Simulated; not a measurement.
Set up this calculation, as the native input.

```yaml
Task: relaxation of cell and atoms
Functional: PBEsol
Potentials_or_basis: built-in PAW
Cutoff: "420 eV (not typed: the program's choice for these potentials)"
k_mesh: 7 × 7 × 3
Occupations: fermi-dirac, width 0.05 eV
Spin: no spin polarisation
```

Crystal: Te3As2 (Kalgoorlieite).

```
CELL_PARAMETERS angstrom
7.17865 -2.00995 0.00000
7.17865 2.00995 0.00000
-0.88117 0.00000 9.85970
ATOMIC_POSITIONS crystal
Te 0.62560 0.62560 0.96450
Te 0.37440 0.37440 0.03550
Te 0.22230 0.22230 0.66100
Te 0.77770 0.77770 0.33900
Te 0.97110 0.97110 0.71320
Te 0.02890 0.02890 0.28680
As 0.38670 0.38670 0.55940
As 0.61330 0.61330 0.44060
As 0.79740 0.79740 0.85920
As 0.20260 0.20260 0.14080
```

One way to write it, as run:

input.yaml

```yaml
crystal:
  lattice:
    - [7.17865, -2.00995, 0.0]
    - [7.17865, 2.00995, 0.0]
    - [-0.8811692412, 0.0, 9.859702925]
  atoms:
    - { symbol: Te, position: [0.6256, 0.6256, 0.9645] }
    - { symbol: Te, position: [0.3744, 0.3744, 0.0355] }
    - { symbol: Te, position: [0.2223, 0.2223, 0.661] }
    - { symbol: Te, position: [0.7777, 0.7777, 0.339] }
    - { symbol: Te, position: [0.9711, 0.9711, 0.7132] }
    - { symbol: Te, position: [0.0289, 0.0289, 0.2868] }
    - { symbol: As, position: [0.3867, 0.3867, 0.5594] }
    - { symbol: As, position: [0.6133, 0.6133, 0.4406] }
    - { symbol: As, position: [0.7974, 0.7974, 0.8592] }
    - { symbol: As, position: [0.2026, 0.2026, 0.1408] }
hamiltonian:
  xc: pbesol
  pseudopotentials: { kind: paw }
kpoints:
  mp_grid: { grid: [7, 7, 3] }
scf:
  occupations: { method: fermi_dirac, width: 0.05 }
output:
  forces: true
  stress: true
  eigenvalues: true
  write_density: true
  write_potential: true
  elf: true
  volumetric_format: npy
relax:
  f_tol: 0.01
  max_steps: 40
  cell: { stress_tol: 0.05 }
```

Potentials or basis: built-in PAW.

Run with:

```console
$ dft run input.yaml --threads 4 --pin off --max-ram 11264MiB --backend cpu --events-out ev --progress --plain --runs-dir out
```

Results of the run:

```yaml
Relaxed_volume: 27.54 Å³/atom
Relaxed_cell: a = 7.353 Å, b = 7.353 Å, c = 9.729 Å, α = 95.83°, β = 95.83°, γ = 31.77°
Space_group_after_relaxing_to_0.05_Å: C2/m (No. 12)
Energy_gained_by_relaxing: 4.8 meV/atom
Ionic_steps: 8
Pressure_after_relaxing: 0.0 GPa
Largest_force_after_relaxing: 0.009 eV/Å
Band_gap_on_the_k_mesh: 0.34 eV, indirect (least direct gap 0.46 eV)
```

Caveat: odd divisions of the mesh miss points on the zone boundary, where band edges often lie, so the gap on the mesh can be too wide; the plane-wave basis is chosen anew once the cell has moved, so the energies of steps on either side of that aren't comparable; spin-orbit coupling is left out, which moves the levels of the heavy elements; the PAW data sets come from PBE, with cores solved anew for the run's functional, which leaves a small shift of forces and pressure.

Wall time 2.4 min on 4 threads of Arm Neoverse V2 (shared host), peak memory 1.4 GiB.
